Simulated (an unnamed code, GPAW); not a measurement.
This is a calculation of GaGeTe for the unnamed code. Atoms were shifted at random by some hundredths of an Å from the given cell, which wasn't relaxed again for these runs. The cell is a database's computed one, not the measured one.

File input.yaml:

```yaml
crystal:
  lattice:
    - [2.0360825463, 1.1755328062, 12.0049082522]
    - [-2.0360825463, 1.1755328062, 12.0049082522]
    - [0.0, -2.3510656124, 12.0049082522]
  atoms:
    - { symbol: Te, position: [0.884035, 0.889684, 0.888964] }
    - { symbol: Te, position: [0.110914, 0.112615, 0.118584] }
    - { symbol: Ge, position: [0.676049, 0.684224, 0.671777] }
    - { symbol: Ge, position: [0.317857, 0.329169, 0.321663] }
    - { symbol: Ga, position: [0.726974, 0.740026, 0.769335] }
    - { symbol: Ga, position: [0.254908, 0.257919, 0.252746] }
kpoints:
  mp_grid: { grid: [8, 8, 8] }
scf:
  occupations: { method: fermi_dirac, width: 0.05 }
hamiltonian:
  xc: pbesol
  pseudopotentials: { kind: all_electron, lapw: { basis_error: 0.001 } }
output:
  forces: true
  stress: true
  eigenvalues: true
  populations: true
```

Potentials or basis: all-electron LAPW, scalar-relativistic.

Run with:

```sh
$ dft run input.yaml --threads 4 --pin off --max-ram 12288MiB --backend cpu --events-out ev --progress --plain --runs-dir out
```

Question: Translate it to GPAW 26.7.0 (ASE script). Potentials or basis there: PAW data sets generated for this functional, cutoff 600 eV.

Answer: As run (cutoffs and basis follow the program's own potentials, and thresholds, step limits or extra output files can differ):

Contents of run.py:

```python
from ase import Atoms
from ase.dft.bandgap import bandgap
from ase.io import write
from ase.units import GPa
from ase.parallel import parprint
from gpaw import GPAW, PW, setup_paths

setup_paths.insert(0, '.')

atoms = Atoms(['Te', 'Te', 'Ge', 'Ge', 'Ga', 'Ga'],
              cell=[[2.0360825463, 1.1755328062, 12.0049082522],
                    [-2.0360825463, 1.1755328062, 12.0049082522],
                    [0.0, -2.3510656124, 12.0049082522]],
              scaled_positions=[[0.884035, 0.889684, 0.888964],
                                [0.110914, 0.112615, 0.118584],
                                [0.676049, 0.684224, 0.671777],
                                [0.317857, 0.329169, 0.321663],
                                [0.726974, 0.740026, 0.769335],
                                [0.254908, 0.257919, 0.252746]],
              pbc=True)

calc = GPAW(mode=PW(600),
            xc='PBEsol',
            kpts={'size': (8, 8, 8), 'gamma': True},
            occupations={'name': 'fermi-dirac', 'width': 0.05},
            nbands=27,
            convergence={'density': 1e-05, 'energy': 1e-05},
            maxiter=150,
            txt='gpaw.txt')
atoms.calc = calc
energy = atoms.get_potential_energy()
forces = atoms.get_forces()
stress = atoms.get_stress()
calc.write('gs.gpw')
write('result.traj', atoms)
parprint(f'Energy: {energy:.6f} eV')
parprint('Forces (eV/A):')
parprint(forces.round(4))
parprint('Stress (GPa):', (stress / GPa).round(3))
parprint('Fermi level:', round(calc.get_fermi_level(), 4), 'eV')
parprint(f'Gap: {bandgap(calc)[0]:.4f} eV, direct: {bandgap(calc, direct=True)[0]:.4f} eV')
```

Potentials or basis: PAW data sets generated in the run's folder for this functional, pw.

Launch:

```bash
$ gpaw-setup -f PBEsol Ga Ge Te
$ OMP_NUM_THREADS=1 mpirun -n 4 gpaw python run.py
```

Both were run:

|  | unnamed code | GPAW |
| --- | --- | --- |
| Pressure | -0.4 GPa | -0.2 GPa |
| Largest force | 0.365 eV/Å | 0.373 eV/Å |

Where the unnamed code's input types no cutoff or centring, it takes its own default and a Γ-centred mesh.

Pressure is positive in compression.

Wall time of the runs with 6 atoms in the input: PBEsol single point in the unnamed code, 6.9 min on 4 threads of Intel Xeon Platinum 8375C (Ice Lake). Each time covers all that its run computed. The hosts were shared, and the unnamed code was a development build.
